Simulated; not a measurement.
## SrO: the effect of functional

The system is SrO.

```
Sr O
1.0
     3.60005    0.00000    0.00000
    -1.80002    3.11773    0.00000
     0.00000    0.00000    6.29912
Sr O
2 2
Cartesian
  1.8000 1.0392 4.7243
  0.0000 2.0785 1.5748
  0.0000 0.0000 3.1496
  0.0000 0.0000 0.0000
```

Measurements of this composition are mostly on another form, of space group No. 225.

The cell isn't the ideal one: volume scaled by 1.04.

Alike in all runs:

```yaml
Program: an electronic-structure code
Task: single point
Potentials_or_basis: all-electron LAPW, scalar-relativistic
Basis_error_allowed: 0.002 eV/atom
k_mesh: 9 × 9 × 5
Occupations: fermi-dirac, width 0.05 eV
Spin: no spin polarisation
```

```csv
functional,cutoff,gap on the mesh (eV),pressure (GPa)
LDA,193 eV (chosen from the basis error),?,?
PBEsol,194 eV (chosen from the basis error),2.72,-5.3
r2SCAN,194 eV (chosen from the basis error),3.43,-3.6
```

Task: What does the run with functional LDA give?

Result: gap on the mesh 2.66 eV; pressure -8.3 GPa.

Caveats: an odd mesh through Γ misses points on the zone boundary, where band edges often lie.

Wall time of the runs with 4 atoms in the input: LDA single point, 12 s; PBEsol single point, 12 s; r2SCAN single point, 13 s. They ran on 2 threads of Intel Xeon at 2.7 GHz. The times give a sense of scale, and aren't a controlled comparison. The hosts were shared, and the program was a development build.
